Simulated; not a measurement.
# Rb3Pt (P1): convergence with wavefunction cutoff

Aim: find how far wavefunction cutoff must go before the results for Rb3Pt settle, at PBE. This setting moves, with any that are tied to it; all else stays.

All numbers are computed with an electronic-structure code; they aren't measurements. Logs are shortened: lines on timing, memory, paths and dates and some standing lists are left out, and cuts for length are marked.

## Step 1: The cell of the first run

The typed cell holds 4 atoms: a = 5.499 Å, b = 5.499 Å, c = 5.499 Å, α = 90.00°, β = 90.00°, γ = 90.00°.

The cell comes from a database or a generator and needn't be the stable form of this composition.

The cell isn't the ideal one: atoms moved at random, drawn with an rms of 0.05 Å.

## Step 2: With wavefunction cutoff 400 eV

Contents of input.yaml:

```yaml
crystal:
  lattice:
    - [5.49879, 0.0, 0.0]
    - [0.0, 5.49879, 0.0]
    - [0.0, 0.0, 5.49879]
  atoms:
    - { symbol: Pt, position: [0.494247, 0.504891, 0.498638] }
    - { symbol: Rb, position: [0.501496, -0.007389, 0.002614] }
    - { symbol: Rb, position: [-0.002241, 0.49989, -0.003647] }
    - { symbol: Rb, position: [0.004334, 0.015523, 0.505798] }
hamiltonian:
  xc: pbe
  pseudopotentials: { kind: nc }
kpoints:
  mp_grid: { grid: [4, 4, 4] }
scf:
  occupations: { method: cold, width: 0.1 }
output:
  forces: true
  stress: true
  eigenvalues: true
basis:
  ecutwfc: "400 eV"
```

Potentials or basis: NC.

Started as:

```bash
$ dft run input.yaml --threads 2 --pin off --max-ram 5632MiB --backend cpu --events-out ev --progress --plain --runs-dir out
```

Wall time 8.8 s (2 threads of Arm Neoverse V2, shared host); peak memory 0.31 GiB.

Results:

- Free energy: -5738.8353 eV
- Pressure: 0.2 GPa
- Largest force: 0.078 eV/Å
- Band gap on the k mesh: none (metal or under the smearing width)

## Step 3: With wavefunction cutoff 500 eV

Changes to input.yaml since step 2:

```diff
@@ -22,2 +22,2 @@
 basis:
-  ecutwfc: "400 eV"
+  ecutwfc: "500 eV"
```

Potentials or basis: NC.

Started as:

```bash
$ dft run input.yaml --threads 2 --pin off --max-ram 5632MiB --backend cpu --events-out ev --progress --plain --runs-dir out
```

Wall time 13 s (2 threads of Arm Neoverse V2, shared host); peak memory 0.38 GiB.

What came out:

```
Free energy            : -5747.2364 eV
Pressure               : 0.0 GPa
Largest force          : 0.075 eV/Å
Band gap on the k mesh : none (metal or under the smearing width)
```

## Step 4: With wavefunction cutoff 600 eV

Changes to input.yaml since step 3:

```diff
@@ -22,2 +22,2 @@
 basis:
-  ecutwfc: "500 eV"
+  ecutwfc: "600 eV"
```

Started as:

```bash
$ dft run input.yaml --threads 2 --pin off --max-ram 5632MiB --backend cpu --events-out ev --progress --plain --runs-dir out
```

Run time: 15 s. Hardware: 2 threads of Arm Neoverse V2, shared host; peak memory 0.42 GiB.

What came out:

```yaml
Free_energy: -5750.9371 eV
Pressure: -0.1 GPa
Largest_force: 0.075 eV/Å
Band_gap_on_the_k_mesh: none (metal or under the smearing width)
```

## Step 5: With wavefunction cutoff 700 eV

Changes to input.yaml since step 4:

```diff
@@ -22,2 +22,2 @@
 basis:
-  ecutwfc: "600 eV"
+  ecutwfc: "700 eV"
```

Started as:

```bash
$ dft run input.yaml --threads 2 --pin off --max-ram 5632MiB --backend cpu --events-out ev --progress --plain --runs-dir out
```

Wall time 17 s (2 threads of Arm Neoverse V2, shared host); peak memory 0.48 GiB.

Results:

```yaml
Free_energy: -5752.5458 eV
Pressure: -0.1 GPa
Largest_force: 0.074 eV/Å
Band_gap_on_the_k_mesh: none (metal or under the smearing width)
```

## Step 6: With wavefunction cutoff 850 eV

Changes to input.yaml since step 5:

```diff
@@ -22,2 +22,2 @@
 basis:
-  ecutwfc: "700 eV"
+  ecutwfc: "850 eV"
```

Potentials or basis: NC.

Started as:

```bash
$ dft run input.yaml --threads 2 --pin off --max-ram 5632MiB --backend cpu --events-out ev --progress --plain --runs-dir out
```

It took 26 s on 2 threads of Arm Neoverse V2, shared host; peak memory 0.59 GiB.

It converged, with:

```
Free energy            : -5753.2934 eV
Pressure               : -0.1 GPa
Largest force          : 0.074 eV/Å
Band gap on the k mesh : none (metal or under the smearing width)
```

## Step 7: With wavefunction cutoff 1000 eV

Changes to input.yaml since step 6:

```diff
@@ -22,2 +22,2 @@
 basis:
-  ecutwfc: "850 eV"
+  ecutwfc: "1000 eV"
```

Started as:

```bash
$ dft run input.yaml --threads 2 --pin off --max-ram 5632MiB --backend cpu --events-out ev --progress --plain --runs-dir out
```

It took 32 s on 2 threads of Arm Neoverse V2, shared host; peak memory 0.7 GiB.

It converged, with:

* Free energy: -5753.4127 eV
* Pressure: -0.1 GPa
* Largest force: 0.074 eV/Å
* Band gap on the k mesh: none (metal or under the smearing width)

## Step 8: With wavefunction cutoff 1200 eV

Changes to input.yaml since step 7:

```diff
@@ -22,2 +22,2 @@
 basis:
-  ecutwfc: "1000 eV"
+  ecutwfc: "1200 eV"
```

Started as:

```bash
$ dft run input.yaml --threads 2 --pin off --max-ram 5632MiB --backend cpu --events-out ev --progress --plain --runs-dir out
```

It took 39 s on 2 threads of Arm Neoverse V2, shared host; peak memory 0.86 GiB.

It converged, with:

```
Free energy            : -5753.4220 eV
Pressure               : -0.1 GPa
Largest force          : 0.074 eV/Å
Band gap on the k mesh : none (metal or under the smearing width)
```

## Step 9: With wavefunction cutoff 1400 eV

Changes to input.yaml since step 8:

```diff
@@ -22,2 +22,2 @@
 basis:
-  ecutwfc: "1200 eV"
+  ecutwfc: "1400 eV"
```

Potentials or basis: NC.

Started as:

```bash
$ dft run input.yaml --threads 2 --pin off --max-ram 5632MiB --backend cpu --events-out ev --progress --plain --runs-dir out
```

Run time: 54 s. Hardware: 2 threads of Arm Neoverse V2, shared host; peak memory 1.1 GiB.

The run converged. Its results:

- Free energy: -5753.4228 eV
- Pressure: -0.1 GPa
- Largest force: 0.074 eV/Å
- Band gap on the k mesh: none (metal or under the smearing width)

## Step 10: With wavefunction cutoff 1700 eV

Changes to input.yaml since step 9:

```diff
@@ -22,2 +22,2 @@
 basis:
-  ecutwfc: "1400 eV"
+  ecutwfc: "1700 eV"
```

Potentials or basis: NC.

Started as:

```bash
$ dft run input.yaml --threads 2 --pin off --max-ram 5632MiB --backend cpu --events-out ev --progress --plain --runs-dir out
```

What it wrote:

```text
Warning: RAYON_NUM_THREADS=2 ignored (pool sized by the plan → 2); use --threads N
Engine: dft, aarch64-unknown-linux-gnu
Pseudopotentials: kind: nc
Pseudopotential: Pt, nc, valence charge 18, recommended cutoff 1142.878222 eV (normal), Pt.nc.paw
Pseudopotential: Rb, nc, valence charge 9, recommended cutoff 630 eV (normal), Rb.nc.paw
Functional definition: PBE
  parameter kappa = 0.804
  parameter beta = 0.06672455060314922
  exchange = pbe_x(kappa = kappa, mu = beta*pi^2/3)
  correlation = pbe_c(beta = beta)
Crystal: 4 atoms, lattice volume = 166.265 Å³
Basis set: ecut = 1700 eV, 26529 PW (Γ), exchange–correlation on 150×150×150 points (8 copies of the dense FFT grid, shifted against one another)
Bands: 27, of which v1, the nominal top of the filled ones, is band 23 counted from 1 (22 counted from 0)
Symmetry: 1 space group operations
Space group: P1 (ITA 1), of the structure as read, at distance tolerance 5.5e-5 Å
k-points: 36 of 64 (time reversal used)
Non-local potential: Pt, projectors of the file, l = 0: 2, l = 1: 2, l = 2: 2, l = 3: 2
Non-local potential: Rb, projectors of the file, l = 0: 2, l = 1: 2, l = 2: 2, l = 3: 1
Initial density: superposition of atomic densities (chi_scale 0.1, normalization cell, long waves kept (reshape's long-wave potential 0.00 eV rms))
Initial wavefunctions: pseudopotential atomic-orbital guess
Functional: x = pbe(κ = 0.804, μ = 0.2195149727645171), c = pbe(β = 0.06672455060314922)
SCF iter   1: F=—  HF=-5771.793152 eV  |F-HF|=—  |Δ(HF+E_count)|=         —  Δρ=2.55e-1  dr2=3.01e2  ethr=3.10e-3  ⟨swp⟩=9.9  Hψ=5534  notcnv=0
preconditioner: auto → Kerker (q_TF=auto, 2.194 Å⁻¹)  [metal: Δε(μ)=0.008 eV  Ē_g=1.907 eV  σ=0.100 eV  W_gap=0.05  n_scr=26 (ndim 8)  ℏωp=10.4 eV  f_vac=0.000  D(μ)=12.87/eV (n_scr^D=146)]
SCF iter   2: F=—  HF=-5766.491338 eV  |F-HF|=—  |Δ(HF+E_count)|=    5.30e0  S|Δr|=    0.00e0  Δρ=1.31e-1  dr2=4.24e1  ethr=3.10e-3  ⟨swp⟩=5.4  Hψ=4934  notcnv=1  defer=2
SCF iter   3: F=—  HF=-5756.773764 eV  |F-HF|=—  |Δ(HF+E_count)|=    9.72e0  S|Δr|=    0.00e0  Δρ=6.40e-2  dr2=1.33e1  ethr=3.10e-3  ⟨swp⟩=3.8  Hψ=2698  notcnv=0  defer=3
SCF iter   4: F=—  HF=-5753.728295 eV  |F-HF|=—  |Δ(HF+E_count)|=    3.05e0  S|Δr|=    0.00e0  Δρ=1.69e-2  dr2=1.53e0  ethr=3.10e-3  ⟨swp⟩=3.9  Hψ=2455  notcnv=0  defer=3
SCF iter   5: F=—  HF=-5753.606580 eV  |F-HF|=—  |Δ(HF+E_count)|=   1.22e-1  S|Δr|=    0.00e0  Δρ=1.47e-2  dr2=1.05e0  ethr=3.10e-3  ⟨swp⟩=1.0  Hψ=1260  notcnv=0  defer=3
SCF iter   6: F=—  HF=-5753.428789 eV  |F-HF|=—  |Δ(HF+E_count)|=   1.78e-1  S|Δr|=    0.00e0  Δρ=2.32e-3  dr2=2.87e-2  ethr=2.34e-3  ⟨swp⟩=2.8  Hψ=1520  notcnv=0  defer=3
SCF iter   7: F=—  HF=-5753.445285 eV  |F-HF|=—  |Δ(HF+E_count)|=   1.65e-2  S|Δr|=    0.00e0  Δρ=4.88e-3  dr2=1.21e-1  ethr=6.37e-5  ⟨swp⟩=2.1  Hψ=1916  notcnv=0  defer=3
SCF iter   8: F=—  HF=-5753.426126 eV  |F-HF|=—  |Δ(HF+E_count)|=   1.92e-2  S|Δr|=    0.00e0  Δρ=1.24e-3  dr2=1.10e-2  ethr=6.37e-5  ⟨swp⟩=2.0  Hψ=1197  notcnv=0  defer=3
SCF iter   9: F=—  HF=-5753.425557 eV  |F-HF|=—  |Δ(HF+E_count)|=   5.69e-4  S|Δr|=    0.00e0  Δρ=1.27e-3  dr2=8.91e-3  ethr=2.44e-5  ⟨swp⟩=1.0  Hψ=1117  notcnv=0  defer=3
SCF iter  10: F=—  HF=-5753.424187 eV  |F-HF|=—  |Δ(HF+E_count)|=   1.37e-3  S|Δr|=    0.00e0  Δρ=3.92e-4  dr2=6.97e-4  ethr=1.98e-5  ⟨swp⟩=2.0  Hψ=1198  notcnv=0  defer=3
SCF iter  11: F=—  HF=-5753.424118 eV  |F-HF|=—  |Δ(HF+E_count)|=   6.90e-5  S|Δr|=    0.00e0  Δρ=4.39e-5  dr2=8.45e-6  ethr=1.55e-6  ⟨swp⟩=2.0  Hψ=1191  notcnv=0  defer=3
SCF iter  12: F=—  HF=-5753.423660 eV  |F-HF|=—  |Δ(HF+E_count)|=   4.57e-4  S|Δr|=    0.00e0  Δρ=2.23e-5  dr2=1.18e-6  ethr=1.88e-8  ⟨swp⟩=2.0  Hψ=1749  notcnv=0  defer=6
SCF iter  13: F=-5753.423660 eV  HF=-5753.423660 eV  |F-HF|=2.39e-8  |Δ(HF+E_count)|=   1.53e-7  S|Δr|=    0.00e0  Δρ=3.42e-6  dr2=3.22e-8  ethr=2.22e-10  ⟨swp⟩=10.6  Hψ=6500  notcnv=0
SCF 1 converged in 13 iterations: F = -5753.423660 eV  dr2 = 3.22e-8
SCF converged after 13 iterations
Stability not checked: this state was not tested for a lower state beside it, because cold or Methfessel-Paxton smearing, or corrected tetrahedra, fill the levels in a way that the test cannot read (fill_not_monotonic; see scf.lower_state_search)
Free energy (F): -5753.423660 eV
Harris-Foulkes:  -5753.423660 eV  (|F-HF|=2.39e-8)
Internal energy: -5753.423846 eV  (E = F + TS)
E sigma→0 (E₀):  -5753.423722 eV
Entropy (-TS):   0.000185 eV (0.046 meV/atom)
Fermi energy:    6.192326 eV
Step filling:    the computed levels leave a gap of 0.0004 eV = 0.0 smearing widths at the electron count; against every level under it full and every level over it empty, smearing changes F+E_penalty+E_count by -1.358 meV and its σ→0 estimate by -1.420 meV
--- Per-component energies (eV) ---
  E_band       = -626.497636
  E_kinetic    = 1609.817413
  E_local      = -4650.193054  (includes V_loc(G=0)·N_el)
  E_nonlocal   = 138.818399
  E_hartree    = 1581.979676
  E_xc         = -1216.077607
  E_vxc        = -888.910927  (∫ρ·V_xc dr)
  E_ewald      = -3217.768674
  E_smearing   = 0.000185  (= −TS)
  E_closure    = -0.000000  (closes the sum)
  Σ components = -5753.423660   (vs F -5753.423660, Δ=0.00e0)
--- Forces (eV/Å), atoms counted from 1 ---
  atom   1  Pt     0.00531141    -0.00777921     0.01169561
  atom   2  Rb    -0.01656359    -0.00201287     0.02262541
  atom   3  Rb     0.01017847     0.04415623     0.03167566
  atom   4  Rb     0.00107651    -0.03436518    -0.06599403
  max |Σ_I F_I| component: 2.79e-6 eV/Å
--- Stress (GPa, compression-positive) ---
       -0.122422       0.000601      -0.001609
        0.000601      -0.101988       0.006398
       -0.001609       0.006398      -0.117977
  P = ⅓ Tr σ = -0.1141 GPa (-1.141 kbar)
--- Band table (eV; the first three rows and the last of 36) ---
  k-point 0: bands = ["-89.9950", "-44.1916", "-44.1915", "-44.1913", "-22.2766", "-22.1652", "-22.1629", "-6.7103", "-6.7046", "-6.7039", "-6.1944", "-6.1923", "-6.1907", "-6.0568", "-6.0560", "-6.0531", "3.0727", "4.9411", "4.9419", "5.1248", "5.1262", "5.1265", "5.7669", "8.9845", "9.0100", "9.1775", "9.1808"]
  k-point 1: bands = ["-89.9950", "-44.1916", "-44.1915", "-44.1913", "-22.2624", "-22.1778", "-22.1642", "-6.6711", "-6.6586", "-6.6266", "-6.2329", "-6.2165", "-6.1886", "-6.1677", "-6.0853", "-6.0825", "3.4564", "5.0231", "5.0459", "5.1459", "5.1823", "5.1836", "5.9550", "7.6431", "8.7286", "8.7440", "9.2037"]
  k-point 2: bands = ["-89.9950", "-44.1916", "-44.1915", "-44.1913", "-22.2399", "-22.2002", "-22.1641", "-6.6143", "-6.6000", "-6.4724", "-6.3644", "-6.2782", "-6.2609", "-6.1959", "-6.1064", "-6.1042", "4.0320", "5.1037", "5.1659", "5.2436", "5.2442", "5.3176", "5.5176", "7.3075", "8.4486", "8.4602", "9.2309"]
  k-point 35: bands = ["-89.9950", "-44.1916", "-44.1915", "-44.1913", "-22.2039", "-22.1995", "-22.1985", "-7.0491", "-6.5624", "-6.5598", "-6.5554", "-6.1627", "-6.1611", "-5.9830", "-5.9820", "-5.9812", "4.2434", "4.9835", "4.9841", "4.9843", "5.3253", "5.3258", "7.9131", "7.9221", "7.9276", "8.2850", "8.2875"]
```

Run time: 73 s. Hardware: 2 threads of Arm Neoverse V2, shared host; peak memory 1.3 GiB.

What came out:

```yaml
Free_energy: -5753.4237 eV
Pressure: -0.1 GPa
Largest_force: 0.074 eV/Å
Band_gap_on_the_k_mesh: none (metal or under the smearing width)
```

## Step 11: The series at a glance

| wavefunction cutoff | energy less the tightest run, at zero smearing (meV/atom) | pressure (GPa) | largest force (eV/Å) | SCF cycles | CPU time (s) | peak memory (GiB) |
| --- | --- | --- | --- | --- | --- | --- |
| 400 eV | 3647.57 | 0.18 | 0.078 | 13 | 17 | 0.31 |
| 500 eV | 1547.08 | 0.00 | 0.075 | 13 | 26 | 0.38 |
| 600 eV | 621.75 | -0.06 | 0.075 | 13 | 29 | 0.42 |
| 700 eV | 219.51 | -0.10 | 0.074 | 13 | 34 | 0.48 |
| 850 eV | 32.56 | -0.11 | 0.074 | 13 | 51 | 0.59 |
| 1000 eV | 2.74 | -0.11 | 0.074 | 13 | 64 | 0.7 |
| 1200 eV | 0.43 | -0.11 | 0.074 | 13 | 78 | 0.86 |
| 1400 eV | 0.22 | -0.11 | 0.074 | 13 | 110 | 1.1 |
| 1700 eV | 0.00 | -0.11 | 0.074 | 13 | 150 | 1.3 |

Against the tightest run, the energy stays within 1 meV/atom from 1200 eV on; the pressure stays within 0.1 GPa from 600 eV on; the largest force stays within 0.005 eV/Å from 400 eV on. The tightest run that finished is the yardstick and may itself not be fully converged.
